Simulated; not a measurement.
# InTe (Fm-3m): notebook

The runs below take InTe through relaxation of cell and atoms, with PBEsol.

Everything below comes from runs of the program. Logs are shortened: lines on timing, memory, paths and dates and some standing lists are left out, and cuts for length are marked.

### Step 1. The crystal as given

The structure is cubic, space group Fm-3m (No. 225). The conventional cell has a = 6.160 Å, b = 6.160 Å, c = 6.160 Å, α = 90.00°, β = 90.00°, γ = 90.00°. Te (site symmetry m-3m) has 6 In at 3.08 Å as nearest neighbours. Around In (site symmetry m-3m) lie 6 Te at 3.08 Å.

### Step 2. Relaxation of cell and atoms, PBEsol

The input, input.yaml:

```yaml
crystal:
  lattice:
    - [0.0, 3.08, 3.08]
    - [3.08, 0.0, 3.08]
    - [3.08, 3.08, 0.0]
  atoms:
    - { symbol: Te, position: [0.5, 0.5, 0.5] }
    - { symbol: In, position: [0.0, 0.0, 0.0] }
kpoints:
  mp_grid: { grid: [8, 8, 8] }
scf:
  occupations: { method: fermi_dirac, width: 0.05 }
hamiltonian:
  xc: pbesol
  pseudopotentials: { kind: all_electron, lapw: { basis_error: 0.001 } }
output:
  forces: true
  stress: true
relax:
  f_tol: 0.02
  max_steps: 60
  cell: {}
```

Potentials or basis: all-electron LAPW, scalar-relativistic.

The run is started by

```
dft run input.yaml --threads 1 --pin off --max-ram 3072MiB --backend cpu --events-out ev --progress --plain --runs-dir out
```

The program printed:

```text
Warning: RAYON_NUM_THREADS=1 ignored (pool sized by the plan → 1); use --threads N
The last accepted step is kept in <dir> (removed where the run ends without a failure and the disk answers)
LAPW: plane waves up to 7.517 Å⁻¹, error target 1.0e-3 eV per atom; small_component_spin mean_spin; In in spheres of 1.510 Å, 21 of its electrons in bands, Dirac shells []; Te in spheres of 1.478 Å, 24 of its electrons in bands, Dirac shells [] (how accurate: hamiltonian.pseudopotentials.lapw.basis_error, Limitations)
Engine: dft, aarch64-unknown-linux-gnu
Pseudopotentials: kind: all_electron
Pseudopotential: Te, LAPW, valence charge 24, lapw/all_electron/scalar/gaussian/Te, Koelling and Harmon's equation, gaussian nucleus
Pseudopotential: In, LAPW, valence charge 21, lapw/all_electron/scalar/gaussian/In, Koelling and Harmon's equation, gaussian nucleus
Functional definition: PBEsol
  exchange = pbesol_x
  correlation = pbesol_c
Crystal: 2 atoms, lattice volume = 58.436 Å³
Basis set: ecut = 215.25935206851497 eV, 411 PW (Γ), exchange–correlation at level 2
Bands: 27, of which v1, the nominal top of the filled ones, is band 23 counted from 1 (22 counted from 0)
Symmetry: 48 space group operations
Space group: Fm-3m (ITA 225), of the structure as read, at distance tolerance 3.9e-5 Å
k-points: 29 of 512
Non-local potential: Te, projectors of the file, none
Non-local potential: In, projectors of the file, none
Initial density: superposition of atomic densities (chi_scale 0.1, normalization cell, long waves kept (reshape's long-wave potential 0.00 eV rms))
Initial wavefunctions: plane waves of lowest kinetic energy (no species holds an atomic orbital)
Functional: x = pbesol(κ = 0.804, μ = 0.12345679012345678), c = pbesol(β = 0.046)
iter 1 solved again at ethr=3.45e-4 eV; its pass at ethr=1.00e-1 eV (dr2=1.55e-1 eV) is discarded
SCF iter   1: F=—  HF=-344780.135466 eV  |F-HF|=—  |Δ(HF+E_count)|=         —  Δρ=1.22e-2  dr2=1.56e-1  ethr=3.45e-4  ⟨swp⟩=2.9  Hψ=5073  notcnv=0
preconditioner: auto → LDOS  [metal: Δε(μ)=0.091 eV  Ē_g=13.996 eV  σ=0.050 eV  W_gap=0.42  n_scr=14 (ndim 8)  ℏωp=21.2 eV  f_vac=0.024  D(μ)=1.49/eV (n_scr^D=14)  β→1.0]
SCF iter   2: F=—  HF=-344780.083961 eV  |F-HF|=—  |Δ(HF+E_count)|=   5.15e-2  Δρ=4.12e-3  dr2=2.14e-2  ethr=3.45e-4  ⟨swp⟩=2.0  Hψ=2407  notcnv=0
iter 3 solved again at ethr=2.98e-6 eV; its pass at ethr=4.77e-5 eV (dr2=1.34e-3 eV) is discarded
SCF iter   3: F=—  HF=-344780.088324 eV  |F-HF|=—  |Δ(HF+E_count)|=   4.36e-3  Δρ=1.01e-3  dr2=1.34e-3  ethr=2.98e-6  ⟨swp⟩=2.0  Hψ=3909  notcnv=0
SCF iter   4: F=—  HF=-344780.071336 eV  |F-HF|=—  |Δ(HF+E_count)|=   1.70e-2  Δρ=4.94e-4  dr2=2.18e-4  ethr=2.97e-6  ⟨swp⟩=3.0  Hψ=2454  notcnv=0
SCF iter   5: F=—  HF=-344780.071330 eV  |F-HF|=—  |Δ(HF+E_count)|=   5.91e-6  Δρ=9.90e-5  dr2=9.36e-6  ethr=4.84e-7  ⟨swp⟩=2.0  Hψ=2287  notcnv=0
SCF iter   6: F=—  HF=-344780.071317 eV  |F-HF|=—  |Δ(HF+E_count)|=   1.29e-5  Δρ=3.60e-5  dr2=9.37e-7  ethr=2.08e-8  ⟨swp⟩=2.0  Hψ=2287  notcnv=0
SCF iter   7: F=-344780.071317 eV  HF=-344780.071317 eV  |F-HF|=1.92e-8  |Δ(HF+E_count)|=   6.08e-7  Δρ=9.13e-6  dr2=5.49e-8  ethr=2.08e-9  ⟨swp⟩=2.0  Hψ=2287  notcnv=0
SCF 1 converged in 7 iterations: F = -344780.071317 eV  dr2 = 5.49e-8
relax step   1: F+E_penalty+E_count = -344780.07131656 eV  Δ(F+E_penalty+E_count) = +0.000e0 eV  max|allowed force component| = 3.616e-31 eV/Å  Δτ_max = 0.0000 Å  P = +0.160 GPa  Ω = 58.436 Å³  (7 SCF iters, accepted)
Crystal: 2 atoms, lattice volume = 58.703 Å³
Basis set: ecut = 214.60740757676638 eV, 411 PW (Γ), exchange–correlation at level 2
Initial density: handed on by an earlier stage of this run
Initial wavefunctions: those handed on with the density
iter 1 solved again at ethr=6.51e-9 eV; its pass at ethr=1.00e-1 eV (dr2=2.93e-6 eV) is discarded
SCF iter   1: F=—  HF=-344780.071401 eV  |F-HF|=—  |Δ(HF+E_count)|=         —  Δρ=6.21e-5  dr2=5.21e-6  ethr=6.51e-9  ⟨swp⟩=5.0  Hψ=4329  notcnv=0
preconditioner: auto → LDOS  [metal: Δε(μ)=0.105 eV  Ē_g=14.286 eV  σ=0.050 eV  W_gap=0.45  n_scr=14 (ndim 8)  ℏωp=21.1 eV  f_vac=0.047  D(μ)=1.35/eV (n_scr^D=14)  β→1.0]
SCF iter   2: F=—  HF=-344780.071400 eV  |F-HF|=—  |Δ(HF+E_count)|=   1.25e-6  Δρ=2.10e-5  dr2=5.87e-7  ethr=6.51e-9  ⟨swp⟩=2.0  Hψ=2287  notcnv=0
iter 3 solved again at ethr=2.57e-12 eV; its pass at ethr=1.30e-9 eV (dr2=1.15e-9 eV) is discarded
SCF iter   3: F=—  HF=-344780.071400 eV  |F-HF|=—  |Δ(HF+E_count)|=   1.23e-7  Δρ=1.55e-6  dr2=1.15e-9  ethr=2.57e-12  ⟨swp⟩=2.8  Hψ=3974  notcnv=0
SCF iter   4: F=-344780.071400 eV  HF=-344780.071400 eV  |F-HF|=9.31e-10  |Δ(HF+E_count)|=   5.70e-8  Δρ=1.58e-6  dr2=9.38e-10  ethr=2.91e-12 (applied; sched 2.56e-12)  ⟨swp⟩=3.0  Hψ=2564  notcnv=0
SCF 2 converged in 4 iterations: F = -344780.071400 eV  dr2 = 9.38e-10
relax step   2: F+E_penalty+E_count = -344780.07139953 eV  Δ(F+E_penalty+E_count) = -8.297e-5 eV  max|allowed force component| = 2.136e-31 eV/Å  Δτ_max = 0.0000 Å  P = -0.059 GPa  Ω = 58.703 Å³  (4 SCF iters, accepted)
Crystal: 2 atoms, lattice volume = 58.631 Å³
Basis set: ecut = 214.78298666399334 eV, 411 PW (Γ), exchange–correlation at level 2
iter 1 solved again at ethr=4.52e-10 eV; its pass at ethr=1.00e-1 eV (dr2=2.03e-7 eV) is discarded
SCF iter   1: F=—  HF=-344780.071413 eV  |F-HF|=—  |Δ(HF+E_count)|=         —  Δρ=1.62e-5  dr2=3.46e-7  ethr=4.52e-10  ⟨swp⟩=5.0  Hψ=4320  notcnv=0
preconditioner: auto → LDOS  [metal: Δε(μ)=0.109 eV  Ē_g=14.292 eV  σ=0.050 eV  W_gap=0.46  n_scr=14 (ndim 8)  ℏωp=21.1 eV  f_vac=0.047  D(μ)=1.35/eV (n_scr^D=14)  β→1.0]
SCF iter   2: F=-344780.071413 eV  HF=-344780.071413 eV  |F-HF|=4.00e-8  |Δ(HF+E_count)|=   1.21e-7  Δρ=5.29e-6  dr2=3.78e-8  ethr=4.52e-10  ⟨swp⟩=2.0  Hψ=2287  notcnv=0
SCF 3 converged in 2 iterations: F = -344780.071413 eV  dr2 = 3.78e-8
relax step   3: F+E_penalty+E_count = -344780.07141284 eV  Δ(F+E_penalty+E_count) = -1.330e-5 eV  max|allowed force component| = 2.219e-31 eV/Å  Δτ_max = 0.0000 Å  P = -0.000 GPa  Ω = 58.631 Å³  (2 SCF iters, accepted)
iter 1 solved again at ethr=8.60e-11 eV; its pass at ethr=1.00e-1 eV (dr2=3.87e-8 eV) is discarded
SCF iter   1: F=—  HF=-344780.071413 eV  |F-HF|=—  |Δ(HF+E_count)|=         —  Δρ=5.30e-6  dr2=3.87e-8  ethr=8.60e-11  ⟨swp⟩=3.0  Hψ=3769  notcnv=0
SCF iter   2: F=-344780.071413 eV  HF=-344780.071413 eV  |F-HF|=1.16e-8  |Δ(HF+E_count)|=   5.62e-8  Δρ=1.87e-6  dr2=4.70e-9  ethr=8.60e-11  ⟨swp⟩=2.0  Hψ=2287  notcnv=0
SCF 4 converged in 2 iterations: F = -344780.071413 eV  dr2 = 4.70e-9
relax step   4: F+E_penalty+E_count = -344780.07141284 eV  Δ(F+E_penalty+E_count) = -7.101e-9 eV  max|allowed force component| = 5.506e-31 eV/Å  Δτ_max = 0.0000 Å  P = -0.000 GPa  Ω = 58.631 Å³  stress off target by 4.79e-4 GPa  SCF on the basis re-selected at this cell (its energy is not comparable with the rows above)  (2 SCF iters)
basis re-selected at this cell: Δ(F+E_penalty+E_count) = -7.101e-9 eV, ΔP = +0.000 GPa vs the last step (what re-selecting the basis moved, after the strain that the cell walked since its last selection, with what the two solves' SCF thresholds leave and, on support functions, any second-order correction that the steps lacked; it is no measure of the basis error at this ecutwfc). This SCF's stress stands 4.79e-4 GPa from its target on what of the cell is left free (relax.cell.stress_tol is 5.00e-2 GPa) and its largest allowed force component is 5.51e-31 eV/Å (relax.f_tol is 2.00e-2 eV/Å): within both
SCF converged after 2 iterations
Free energy (F): -344780.071413 eV
Harris-Foulkes:  -344780.071413 eV  (|F-HF|=1.16e-8)
Internal energy: -344780.060574 eV  (E = F + TS)
E sigma→0 (E₀):  -344780.065993 eV
Entropy (-TS):   -0.010839 eV (-5.420 meV/atom)
Fermi energy:    12.416522 eV
--- Per-component energies (eV) ---
  E_band       = -1657.996285
  E_kinetic    = 363055.224148
  E_xc         = -8991.558547
  E_electrostatic = -698843.726175  (all electrons and nuclei)
  E_smearing   = -0.010839  (= −TS)
  E_closure    = 0.000000  (closes the sum)
  E_atoms      = -344773.028487  (free atoms, spherical and without spin; not in F)
  Σ components = -344780.071413   (vs F -344780.071413, Δ=0.00e0)
  Basis errors (estimates in eV, not in F): energy 3.3e-4 per atom: plane waves 3.3e-4 (1.8e-4 summed), levels above the bands 1.2e-44, relativity 9.1e-9, radial functions 9.1e-6, core shells 1.2e-8; eigenvalues (radial functions only) 3.9e-7; not estimated: angular momenta, meshes, grids; target (lapw.basis_error) 1.0e-3; muffin-tin radii In 1.512 Å, Te 1.479 Å
--- Forces (eV/Å), atoms counted from 1 ---
  atom   1  Te     0.00000000    -0.00000000    -0.00000000
  atom   2  In    -0.00000000     0.00000000     0.00000000
  max |Σ_I F_I| component: 4.77e-31 eV/Å
--- Stress (GPa, compression-positive) ---
       -0.000479       0.000000      -0.000000
        0.000000      -0.000479       0.000000
       -0.000000       0.000000      -0.000479
  P = ⅓ Tr σ = -0.0005 GPa (-0.005 kbar)
--- Relaxed structure (3 steps of the walk, 3 accepted, 1 SCFs on fresh bases) ---
  F+E_penalty+E_count = -344780.07141284 eV   max|allowed force component| = 5.506e-31 eV/Å   (the final SCF, on the basis selected at the relaxed cell)
  cell:  # Å, volume = 58.6307 Å³
    - [6.369215041119491e-35, 3.0834136614913334, 3.0834136614913334]
    - [3.0834136614913334, 1.0190744065791179e-34, 3.0834136614913334]
    - [3.0834136614913334, 3.0834136614913334, -1.2738430082239067e-35]
  atoms:
    - { symbol: Te, position: [0.5, 0.5, 0.5] }
    - { symbol: In, position: [-6.106464160057701e-38, -5.292268938774112e-37, -5.292268938773973e-37] }
```

It took 34 s on 1 thread of Arm Neoverse N1, shared host; peak memory 0.33 GiB.

What came out:

```yaml
Free_energy: -344780.0714 eV
Relaxed_volume: 29.32 Å³/atom
Relaxed_cell: a = 4.361 Å, b = 4.361 Å, c = 4.361 Å, α = 60.00°, β = 60.00°, γ = 60.00°
Space_group_after_relaxing_to_0.05_Å: Fm-3m (No. 225)
Energy_gained_by_relaxing: 0.0 meV/atom
Ionic_steps: 4
Pressure_after_relaxing: 0.0 GPa
```

Final structure:
```
CELL_PARAMETERS angstrom
0.00000 3.08341 3.08341
3.08341 0.00000 3.08341
3.08341 3.08341 0.00000
ATOMIC_POSITIONS crystal
Te 0.50000 0.50000 0.50000
In 0.00000 0.00000 0.00000
```

The run has no spin-orbit coupling, so splittings on Te are missing. Zero-point motion and thermal expansion aren't in these numbers.

### Step 3. Relaxation of cell and atoms, PBEsol, target pressure 5 GPa, at which the enthalpy is minimised

Edit input.yaml of step 2 so:

```diff
@@ -21,2 +21,2 @@
   max_steps: 60
-  cell: {}
+  cell: { p_target: 5 }
```

Potentials or basis: all-electron LAPW, scalar-relativistic.

The run is started by

```
dft run input.yaml --threads 1 --pin off --max-ram 3072MiB --backend cpu --events-out ev --progress --plain --runs-dir out
```

The program printed:

```text
Warning: RAYON_NUM_THREADS=1 ignored (pool sized by the plan → 1); use --threads N
[... 1 set-up line as earlier in the session ...]
LAPW: plane waves up to 7.517 Å⁻¹, error target 1.0e-3 eV per atom; small_component_spin mean_spin; In in spheres of 1.510 Å, 21 of its electrons in bands, Dirac shells []; Te in spheres of 1.478 Å, 24 of its electrons in bands, Dirac shells [] (how accurate: hamiltonian.pseudopotentials.lapw.basis_error, Limitations)
[... 7 set-up lines as earlier in the session ...]
Crystal: 2 atoms, lattice volume = 58.436 Å³
Basis set: ecut = 215.25935206851497 eV, 411 PW (Γ), exchange–correlation at level 2
Bands: 27, of which v1, the nominal top of the filled ones, is band 23 counted from 1 (22 counted from 0)
[... 2 set-up lines as earlier in the session ...]
k-points: 29 of 512
[... 5 set-up lines as earlier in the session ...]
iter 1 solved again at ethr=3.45e-4 eV; its pass at ethr=1.00e-1 eV (dr2=1.55e-1 eV) is discarded
SCF iter   1: F=—  HF=-344780.135466 eV  |F-HF|=—  |Δ(HF+E_count)|=         —  Δρ=1.22e-2  dr2=1.56e-1  ethr=3.45e-4  ⟨swp⟩=2.9  Hψ=5073  notcnv=0
preconditioner: auto → LDOS  [metal: Δε(μ)=0.091 eV  Ē_g=13.996 eV  σ=0.050 eV  W_gap=0.42  n_scr=14 (ndim 8)  ℏωp=21.2 eV  f_vac=0.024  D(μ)=1.49/eV (n_scr^D=14)  β→1.0]
SCF iter   2: F=—  HF=-344780.083961 eV  |F-HF|=—  |Δ(HF+E_count)|=   5.15e-2  Δρ=4.12e-3  dr2=2.14e-2  ethr=3.45e-4  ⟨swp⟩=2.0  Hψ=2407  notcnv=0
iter 3 solved again at ethr=2.98e-6 eV; its pass at ethr=4.77e-5 eV (dr2=1.34e-3 eV) is discarded
SCF iter   3: F=—  HF=-344780.088324 eV  |F-HF|=—  |Δ(HF+E_count)|=   4.36e-3  Δρ=1.01e-3  dr2=1.34e-3  ethr=2.98e-6  ⟨swp⟩=2.0  Hψ=3909  notcnv=0
SCF iter   4: F=—  HF=-344780.071336 eV  |F-HF|=—  |Δ(HF+E_count)|=   1.70e-2  Δρ=4.94e-4  dr2=2.18e-4  ethr=2.97e-6  ⟨swp⟩=3.0  Hψ=2454  notcnv=0
SCF iter   5: F=—  HF=-344780.071330 eV  |F-HF|=—  |Δ(HF+E_count)|=   5.91e-6  Δρ=9.90e-5  dr2=9.36e-6  ethr=4.84e-7  ⟨swp⟩=2.0  Hψ=2287  notcnv=0
[... 43 lines left out ...]
preconditioner: auto → LDOS  [insulator: Δε(μ)=0.158 eV  Ē_g=14.649 eV  σ=0.050 eV  W_gap=0.61  n_scr=14 (ndim 8)  ℏωp=22.0 eV  f_vac=0.036  D(μ)=1.22/eV (n_scr^D=8)  ε∞_Penn≈3.3  β→1.0]
iter 2 solved again at ethr=1.00e-12 eV; its pass at ethr=5.99e-12 eV (dr2=9.05e-11 eV) is discarded
SCF iter   2: F=-344780.004468 eV  HF=-344780.004468 eV  |F-HF|=6.29e-9  |Δ(HF+E_count)|=   3.74e-8  Δρ=4.58e-7  dr2=9.05e-11  ethr=1.81e-12 (applied; sched 1.00e-12)  ⟨swp⟩=2.0  Hψ=4039  notcnv=0
SCF 5 converged in 2 iterations: F = -344780.004468 eV  dr2 = 9.05e-11
relax step   5: F+E_penalty+E_count = -344780.00446822 eV  Δ(F+E_penalty+E_count) = -6.756e-7 eV  max|allowed force component| = 2.342e-31 eV/Å  Δτ_max = 0.0000 Å  P = +4.970 GPa  Ω = 53.922 Å³  stress off target by 2.98e-2 GPa  SCF on the basis re-selected at this cell (its energy is not comparable with the rows above)  (2 SCF iters)
basis re-selected at this cell: Δ(F+E_penalty+E_count) = -6.756e-7 eV, ΔP = -0.000 GPa vs the last step (what re-selecting the basis moved, after the strain that the cell walked since its last selection, with what the two solves' SCF thresholds leave and, on support functions, any second-order correction that the steps lacked; it is no measure of the basis error at this ecutwfc). This SCF's stress stands 2.98e-2 GPa from its target on what of the cell is left free (relax.cell.stress_tol is 5.00e-2 GPa) and its largest allowed force component is 2.34e-31 eV/Å (relax.f_tol is 2.00e-2 eV/Å): within both
SCF converged after 2 iterations
Free energy (F): -344780.004468 eV
Harris-Foulkes:  -344780.004468 eV  (|F-HF|=6.29e-9)
Internal energy: -344779.994403 eV  (E = F + TS)
E sigma→0 (E₀):  -344779.999436 eV
Entropy (-TS):   -0.010065 eV (-5.033 meV/atom)
Fermi energy:    14.050256 eV
--- Per-component energies (eV) ---
  E_band       = -1595.740929
  E_kinetic    = 363060.092756
  E_xc         = -8992.910381
  E_electrostatic = -698847.176778  (all electrons and nuclei)
  E_smearing   = -0.010065  (= −TS)
  E_closure    = 0.000000  (closes the sum)
  E_atoms      = -344773.028487  (free atoms, spherical and without spin; not in F)
  Σ components = -344780.004468   (vs F -344780.004468, Δ=0.00e0)
  Basis errors (estimates in eV, not in F): energy 3.8e-4 per atom: plane waves 3.7e-4 (2.1e-4 summed), levels above the bands 4.5e-45, relativity 9.3e-9, radial functions 9.6e-6, core shells 3.0e-8; eigenvalues (radial functions only) 4.5e-7; not estimated: angular momenta, meshes, grids; target (lapw.basis_error) 1.0e-3; muffin-tin radii In 1.470 Å, Te 1.439 Å
--- Forces (eV/Å), atoms counted from 1 ---
  atom   1  Te     0.00000000    -0.00000000    -0.00000000
  atom   2  In    -0.00000000     0.00000000    -0.00000000
  max |Σ_I F_I| component: 9.86e-31 eV/Å
--- Stress (GPa, compression-positive) ---
        4.970247       0.000000      -0.000000
        0.000000       4.970247       0.000000
       -0.000000       0.000000       4.970247
  P = ⅓ Tr σ = 4.9702 GPa (49.702 kbar)
--- Relaxed structure (4 steps of the walk, 4 accepted, 1 SCFs on fresh bases) ---
  F+E_penalty+E_count = -344780.00446822 eV   max|allowed force component| = 2.342e-31 eV/Å   (the final SCF, on the basis selected at the relaxed cell)
  cell:  # Å, volume = 53.9217 Å³
    - [1.630519058982192e-33, 2.998549244435329, 2.998549244435329]
    - [2.998549244435329, 8.916900973011251e-34, 2.998549244435329]
    - [2.998549244435329, 2.998549244435329, -1.7833802115134566e-34]
  atoms:
    - { symbol: Te, position: [0.5, 0.5, 0.5] }
    - { symbol: In, position: [-1.2375767364500817e-35, 9.770342656184565e-36, 2.0192041489449084e-35] }
```

Wall time 50 s (1 thread of Arm Neoverse N1, shared host); peak memory 0.33 GiB.

Results:

```
Free energy                                            : -344780.0045 eV
Relaxed volume                                         : 26.96 Å³/atom
Relaxed cell                                           : a = 4.241 Å, b = 4.241 Å, c = 4.241 Å, α = 60.00°, β = 60.00°, γ = 60.00°
Space group after relaxing (to 0.05 Å)                 : Fm-3m (No. 225)
Energy change on relaxing (the enthalpy is what falls) : +33.4 meV/atom
Ionic steps                                            : 5
Pressure after relaxing                                : 5.0 GPa
```

Step by step:
| step | energy change (eV) | largest force (eV/Å) | volume (Å³) |
| --- | --- | --- | --- |
| 1 | 0.0000 | 0.0000 | 58.44 |
| 2 | 0.2128 | 0.0000 | 50.74 |
| 3 | 0.0535 | 0.0000 | 54.38 |
| 4 | 0.0668 | 0.0000 | 53.92 |
| 5 | 0.0668 | 0.0000 | 53.92 |

Final structure:
```
CELL_PARAMETERS angstrom
0.00000 2.99855 2.99855
2.99855 0.00000 2.99855
2.99855 2.99855 0.00000
ATOMIC_POSITIONS crystal
Te 0.50000 0.50000 0.50000
In 0.00000 0.00000 0.00000
```

### Step 4. Relaxation of cell and atoms, PBEsol, target pressure 10 GPa, at which the enthalpy is minimised

Edit input.yaml of step 3 so:

```diff
@@ -21,2 +21,2 @@
   max_steps: 60
-  cell: { p_target: 5 }
+  cell: { p_target: 10 }
```

The run is started by

```
dft run input.yaml --threads 1 --pin off --max-ram 3072MiB --backend cpu --events-out ev --progress --plain --runs-dir out
```

Run time: 47 s. Hardware: 1 thread of Arm Neoverse N1, shared host; peak memory 0.33 GiB.

Results (log left out):

- Free energy: -344779.8586 eV
- Relaxed volume: 25.37 Å³/atom
- Relaxed cell: a = 4.156 Å, b = 4.156 Å, c = 4.156 Å, α = 60.00°, β = 60.00°, γ = 60.00°
- Space group after relaxing (to 0.05 Å): Fm-3m (No. 225)
- Energy change on relaxing (the enthalpy is what falls): +106.4 meV/atom
- Ionic steps: 5
- Pressure after relaxing: 10.0 GPa

Step by step:
| step | energy change (eV) | largest force (eV/Å) | volume (Å³) |
| --- | --- | --- | --- |
| 1 | 0.0000 | 0.0000 | 58.44 |
| 2 | 0.2415 | 0.0000 | 50.30 |
| 3 | 0.2063 | 0.0000 | 50.85 |
| 4 | 0.2128 | 0.0000 | 50.74 |
| 5 | 0.2128 | 0.0000 | 50.74 |

Final structure:
```
Te In
1.0
     0.00000    2.93841    2.93841
     2.93841    0.00000    2.93841
     2.93841    2.93841    0.00000
Te In
1 1
Cartesian
  2.9384 2.9384 2.9384
  0.0000 0.0000 0.0000
```

Spin-orbit coupling is left out, which matters for the levels of Te.

### Step 5. Overview

| cell | pressure (GPa) |
| --- | --- |
| relaxed | 0.0 |
| relaxed to 5 GPa | 5.0 |
| relaxed to 10 GPa | 10.0 |

Alike in all rows: task relaxation of cell and atoms; level PBEsol; potentials or basis all-electron LAPW, scalar-relativistic; no spin polarisation; k mesh 8 × 8 × 8; smearing fermi-dirac 0.05 eV; basis error allowed 0.001 eV/atom.

Compare energies only between runs with the same functional and basis.
